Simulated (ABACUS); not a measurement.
HfN:

```xyz
2
Lattice="0.0000 2.2560 2.2560 2.2560 0.0000 2.2560 2.2560 2.2560 0.0000" Properties=species:S:1:pos:R:3 pbc="T T T"
Hf    0.0000    0.0000    0.0000
N     2.2560    2.2560    2.2560
```

| Property | Result |
| --- | --- |
| Program | ABACUS 3.10.1 |
| Task | single point |
| Functional | PBE |
| Potentials or basis | PseudoDojo NC SR 0.4.1 PBE standard |
| Cutoff | 1361 eV |
| Density cutoff | 5442 eV |
| Basis | DZP LCAO (the cutoffs set its grid) |
| k mesh | 10 × 10 × 10 |
| Occupations | fermi-dirac, width 0.05 eV |
| Spin | no spin polarisation |

On this cell: pressure 6.9 GPa; largest force zero by symmetry; band gap on the k mesh none (metal or under the smearing width).

The same run follows on a disturbed copy (atoms moved at random, drawn with an rms of 0.05 Å):

```
Hf N
1.0
     0.00000    2.25600    2.25600
     2.25600    0.00000    2.25600
     2.25600    2.25600    0.00000
Hf N
1 1
Direct
  0.02558 0.01152 0.98645
  0.48681 0.50285 0.51365
```

**Question.** What does the disturbed cell give?

**Answer.** The energy (extrapolated to zero smearing) moves by +41.6 meV/atom; pressure 8.7 GPa; largest force 1.440 eV/Å; band gap on the k mesh none (metal or under the smearing width).

Forces on the atoms (eV/Å):
```
Hf   0.507 -0.318 -1.310
N   -0.507  0.318  1.310
```

Stress tensor (GPa, compression positive):
```
 7.62  0.10  0.51
 0.10  7.23 -0.33
 0.51 -0.33 11.34
```

Caveats: the atomic orbitals were generated for these runs and aren't a published set; the basis of atomic orbitals isn't converged, which shifts pressures, moduli and gaps.

Timing: of two timed runs behind this (PBE single point; inputs of 2 atoms), the shorter took 8.4 s of wall time and the longer 15 s, on 4 MPI ranks of Intel Xeon at 2.6 GHz (Ice Lake). Launch command: `OMP_NUM_THREADS=1 mpirun -np 4 abacus > log`. The hosts were shared with other jobs.
